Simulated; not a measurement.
SiRu under changes of volume

One of the cells (12.399 Å³/atom); the others are scaled copies at fixed shape and fractional positions:

```
CELL_PARAMETERS angstrom
2.91612 0.00000 0.00000
0.00000 2.91612 0.00000
0.00000 0.00000 2.91612
ATOMIC_POSITIONS crystal
Ru 0.00000 0.00000 0.00000
Si 0.50000 0.50000 0.50000
```

The cell comes from a database or a generator and needn't be the stable form of this composition.

| Item | Value |
| --- | --- |
| Program | unnamed code |
| Functional | r2SCAN |
| Potentials or basis | all-electron LAPW, scalar-relativistic |
| Cutoff | 250 eV (chosen from the basis error) |
| Basis error allowed | 0.001 eV/atom |
| k mesh | 9 × 9 × 9 |
| Occupations | fermi-dirac, width 0.05 eV |
| Spin | no spin polarisation |

```csv
volume (Å³/atom),energy over the lowest point (meV/atom),pressure (GPa)
11.655,41.68,19.3
11.903,?,?
12.151,4.07,5.5
12.399,0.00,-0.3
12.647,4.43,-5.5
12.895,16.63,-10.2
13.143,35.84,-14.5
```

Problem. What does the run at 11.903 Å³/atom give?

Solution. Energy over the lowest point 17.54 meV/atom; pressure 12.0 GPa.

Worked out: A Birch-Murnaghan fit of order 3 (a polynomial in V^(-2/3)) to the other rows has its minimum at 12.39 Å³/atom with B0 = V·E''(V) = 277 GPa and B' = 4.0. It gives 17.64 meV/atom at 11.903 Å³/atom, against the run's 17.54, and -dE/dV = 12.0 GPa, against 12.0.

Energies are extrapolated to zero smearing.

Run times: 7 timed runs behind this (r2SCAN single point; inputs of 2 atoms) took 19 to 25 s of wall time each (median 21 s), on one thread of Intel Xeon at 2.5 GHz (Skylake/Cascade Lake). Launch command: `dft run input.yaml --threads 1 --pin off --max-ram 3072MiB --backend cpu --events-out ev --progress --plain --runs-dir out`. The hosts were shared, and the program was a development build.
